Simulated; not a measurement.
**GeS (Cmcm), generalised stacking fault**

Method: DFT PBE+D3(BJ), scalar-relativistic, plane waves, PAW. Settings: plane waves to 420 eV, k-mesh 9×9×3 (Γ-centred), Gaussian smearing 0.03 eV. No spin polarisation. Energies are free energies at this smearing, counted from the undisturbed cell; pressure is positive in compression.

Zero of the scan (relaxed at this level; this form isn't the usual structure):

```
CELL_PARAMETERS angstrom
-3.83179 0.00000 0.00000
0.00000 0.00000 -3.81993
0.00000 -10.61526 0.00000
ATOMIC_POSITIONS crystal
Ge 0.00000 0.75000 0.36912
Ge 0.50000 0.75000 0.86912
Ge 0.00000 0.25000 0.63088
Ge 0.50000 0.25000 0.13088
S 0.00000 0.75000 0.14450
S 0.50000 0.75000 0.64450
S 0.00000 0.25000 0.85550
S 0.50000 0.25000 0.35550
```

The cut lies on the cell's a–b face, a (0 -1 0) plane (indices in the standard cell, whose axes needn't be the Cartesian ones shown) of area 14.64 Å², between layers 2.78 Å apart. Vector c is tilted by f times 1·a − 1·b (length 5.411 Å) with the atoms' Cartesian places fixed: one unrelaxed fault a cell.

| f | γ (mJ/m²) |
| --- | --- |
| 0.0000 | 0 |
| 0.0833 | 25 |
| 0.1667 | 76 |
| 0.2500 | 100 |
| 0.3333 | 74 |
| 0.4167 | 23 |
| 0.5000 | -2 |

Question: Predict the gap on the mesh (eV) at each point.

Answer:
| f | gap on the mesh (eV) |
| --- | --- |
| 0.0000 | 0.23 |
| 0.0833 | 0.23 |
| 0.1667 | 0.24 |
| 0.2500 | 0.29 |
| 0.3333 | 0.35 |
| 0.4167 | 0.41 |
| 0.5000 | 0.44 |

Cost: 7 runs of about 5 core-minutes in all, on Arm Neoverse V2 (shared hosts).